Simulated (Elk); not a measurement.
**Eigenvalues along a path: a virtual crystal with nuclear charges 22.00, 45.10**

```
cell (Å)
  2.9880 0.0000 0.0000
  0.0000 2.9880 0.0000
  0.0000 0.0000 3.3500
atom  nuclear charge  fractional position
  1  22.00  0.5000 0.5000 0.5000
  2  45.10  0.0000 0.0000 0.0000
```

The cell is entry 1523124 of the Crystallography Open Database, unrelaxed.

Computed with Elk 11.2.3 (with local patches); functional PBEsol, scalar-relativistic. Settings: a Γ-centred 11×11×9 k mesh, Fermi–Dirac smearing of 0.054 eV, R·Kmax = 7.5, lmax = 8, sphere radii Ti 2.32, Z=45.10 2.51 bohr, no spin polarisation. Methods: all-electron APW+lo with Dirac cores.

This run: nuclear charge of Rh moved to 45.1.

Fractional nuclear charges stand for the mean of neighbouring elements (virtual-crystal approximation).

Elk's basis wasn't converged run by run.

Path points, in fractions of the reciprocal vectors: Γ (0.000, 0.000, 0.000), X (0.000, 0.500, 0.000), M (0.500, 0.500, 0.000), Z (0.000, 0.000, 0.500), R (0.000, 0.500, 0.500), A (0.500, 0.500, 0.500). Levels in eV from the Fermi level; bands 9 to 20, counted from the lowest band of the run. The gap is zero.

```
# k(1/Å) point b9 b10 b11 b12 b13 b14 b15 b16 b17 b18 b19 b20
0.000 Γ -7.51 -5.26 -5.13 -2.53 -2.53 -1.86 0.28 1.18 2.53 2.62 2.62 6.46
0.263 - -7.18 -5.09 -4.93 -2.63 -2.44 -1.97 0.31 1.07 1.91 2.15 2.49 7.53
0.526 - -6.29 -4.68 -4.35 -2.85 -2.22 -2.21 0.02 0.83 1.13 1.41 2.13 6.19
0.789 - -5.18 -4.16 -3.67 -3.06 -2.44 -1.93 -0.61 0.05 0.81 1.23 1.75 4.27
1.051 X -4.63 -3.85 -3.32 -3.14 -2.53 -1.80 -0.95 -0.22 0.59 1.03 1.57 3.66
1.314 - -4.47 -3.87 -3.78 -3.32 -2.47 -2.10 -0.35 0.43 0.55 1.38 1.79 3.66
1.577 - -4.67 -4.60 -3.73 -3.38 -2.91 -1.05 0.33 0.73 1.66 1.81 2.24 3.59
1.840 - -5.23 -4.88 -4.07 -3.99 -1.47 0.35 0.37 1.63 1.80 2.49 2.64 3.27
2.103 M -5.43 -5.00 -4.21 -4.21 -0.57 0.57 1.32 1.32 1.93 2.79 2.79 2.81
2.351 - -5.27 -4.90 -4.11 -3.99 -1.31 -0.13 1.03 1.37 1.72 2.42 2.77 3.53
2.598 - -5.04 -4.60 -3.83 -3.42 -2.53 -1.65 0.70 1.16 1.29 1.58 2.72 5.09
2.846 - -5.45 -4.39 -3.62 -3.42 -2.68 -2.50 0.69 0.82 0.83 1.03 2.68 6.81
3.094 - -6.42 -4.70 -4.44 -2.99 -2.30 -2.29 0.53 0.92 0.92 1.38 2.64 8.38
3.342 - -7.22 -5.10 -4.96 -2.66 -2.43 -1.97 0.34 1.08 1.90 2.17 2.62 7.40
3.590 Γ -7.51 -5.26 -5.13 -2.53 -2.53 -1.86 0.28 1.18 2.53 2.62 2.62 6.46
3.824 - -7.25 -5.11 -5.03 -2.52 -2.52 -1.81 0.08 1.12 2.29 2.29 2.45 5.51
4.059 - -6.54 -4.76 -4.71 -2.47 -2.47 -1.68 -0.43 0.87 1.59 1.59 2.23 3.74
4.293 - -5.61 -4.41 -4.22 -2.41 -2.41 -1.54 -1.00 0.08 0.99 0.99 2.02 2.54
4.528 Z -5.13 -4.23 -3.91 -2.37 -2.37 -1.47 -1.27 -0.58 0.76 0.76 1.92 2.24
4.738 - -5.01 -4.14 -4.02 -2.46 -2.39 -1.78 -0.89 -0.73 0.96 1.07 2.00 2.30
4.948 - -4.90 -4.39 -3.66 -2.70 -2.36 -1.97 -0.96 -0.23 1.33 1.68 2.17 2.45
5.158 - -4.96 -4.83 -2.96 -2.88 -2.68 -1.10 -1.09 0.36 1.49 2.25 2.38 2.59
5.369 - -5.15 -5.07 -3.23 -3.15 -1.65 -0.87 -0.10 0.71 1.18 2.54 2.57 2.64
5.579 R -5.26 -5.11 -3.36 -3.22 -1.43 0.01 0.46 0.52 0.74 2.46 2.60 2.78
5.842 - -5.06 -4.75 -3.52 -3.34 -1.39 -0.21 -0.10 0.01 0.93 2.47 3.59 3.65
6.105 - -4.60 -3.88 -3.77 -3.60 -1.28 -1.18 -0.88 -0.02 1.48 2.49 5.37 5.38
6.367 - -4.21 -4.13 -3.84 -2.46 -1.84 -1.42 -1.17 -0.22 2.08 2.63 7.36 7.39
6.630 A -4.34 -3.93 -3.93 -2.07 -1.60 -1.60 -1.14 -0.54 2.22 2.85 8.37 9.07
6.878 - -4.22 -4.04 -3.89 -2.07 -1.89 -1.89 -1.14 -0.15 2.14 2.59 7.10 7.34
7.126 - -4.22 -3.89 -3.78 -2.79 -2.64 -1.56 -1.14 0.35 1.89 1.89 5.47 5.54
7.374 - -4.28 -3.56 -3.55 -3.41 -3.34 -1.48 -1.06 0.65 1.03 1.71 4.01 4.16
7.622 - -4.38 -4.19 -3.86 -3.20 -2.65 -1.80 -0.91 0.10 0.76 1.79 2.64 3.11
7.869 - -4.93 -4.14 -4.01 -2.72 -2.20 -1.90 -0.78 -0.73 0.77 1.41 1.93 2.41
8.117 Z -5.13 -4.23 -3.91 -2.37 -2.37 -1.47 -1.27 -0.58 0.76 0.76 1.92 2.24
```

Run time: the Elk run behind this (2 atoms in its input) took 22 s of wall time on one thread of Intel Xeon 6975P-C (Granite Rapids). Command: `OMP_NUM_THREADS=1 elk`. The host was shared with other jobs.
